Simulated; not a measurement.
**Hf: frozen-core PAW against all-electron methods**

```
CELL_PARAMETERS angstrom
3.17096 0.00000 0.00000
-1.58548 2.74613 0.00000
0.00000 0.00000 5.01118
ATOMIC_POSITIONS crystal
Hf 0.33333 0.66667 0.25000
Hf 0.66667 0.33333 0.75000
```

Atom numbers follow the list: Hf1, Hf2.

Structure from Materials Project entry mp-103 (possibly hypothetical), not relaxed further. The listed cell was then made from it by scaling, straining or moving an atom.

No spin–orbit coupling, which matters for the heavy atoms here.

Levels of theory: DFT, r2SCAN, PAW with the program's default frozen-core files, scalar-relativistic; DFT, r2SCAN, all-electron LAPW, scalar-relativistic.

For PAW: a Γ-centred 12×12×7 k mesh, Fermi–Dirac smearing of 0.05 eV, cutoff 500 eV, no spin polarisation; the PAW files were made with PBE, and the program remakes their frozen cores for this functional. LAPW targets a basis error of 0.5 meV/atom. The runs share mesh, smearing and spin set-up. Plane-wave (PAW) pressures include the program's estimate of the Pulay term.

Stress and pressure are positive in compression.

The change that made this cell: volume scaled by 0.98.

| quantity | PAW | LAPW |
| --- | --- | --- |
| pressure (GPa) | 2.83 | 2.83 |
| stress xx (GPa) | 2.85 | 2.85 |
| stress zz (GPa) | 2.78 | 2.78 |

Of two timed runs behind this (inputs of 2 atoms), the shorter needed 20 s of wall time and the longer 43 s, on one thread of Arm Neoverse V1. Launch command: `dft run input.yaml --threads 1 --pin off --max-ram 2048MiB --backend cpu --events-out ev --progress --plain --runs-dir out`. The hosts were shared, and the program was a development build.
